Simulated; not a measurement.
## HfRh3 (Pm-3m): electronic heat capacity and spin susceptibility from the density of states

Computed with DFT PBE, scalar-relativistic, plane waves, PAW.

Plane waves to 420 eV, a k mesh through Γ of 12×12×12 on the computed 4-atom cell and Gaussian smearing (0.10 eV); no spin polarisation.

Relaxed cell: Pm-3m, a = 3.946 Å, b = 3.946 Å, c = 3.946 Å, α = 90.00°, β = 90.00°, γ = 90.00°, 4 atoms in the primitive cell. Whether it is the stable form of this composition wasn't checked.

The density of states at the Fermi level is 3.706 states/eV in the cell of 4 atoms (1 formula unit; both spins, tetrahedra on a 18×18×18 mesh).

Problem. What Sommerfeld coefficient and Pauli susceptibility does this give?

Solution. Per formula unit N(E_F) = 3.706 states/eV. γ = (π²/3) k_B² N(E_F) N_A = 2.357 mJ/(mol K²) per state/eV, so γ = 8.7 mJ/(mol K²), a mole of formula units. χ_P = μ_B² N(E_F) N_A = 3.23×10⁻⁵ emu/mol per state/eV gives 12.0×10⁻⁵ emu/mol. This is the bare band result: a measured γ of the same phase is as a rule larger by a factor 1 + λ from phonons and spin fluctuations, the spin part of χ is larger by the Stoner factor, and a measured χ also holds orbital and core terms. N(E_F) at one energy is sensitive to the mesh where the density of states has sharp peaks.

Spin-orbit coupling is left out, which matters for the bands of heavy elements.

Cost: 1 run of about 2.1 core-minutes, on Intel Xeon Processor @ 2.50GHz (Skylake/Cascade Lake) (shared hosts).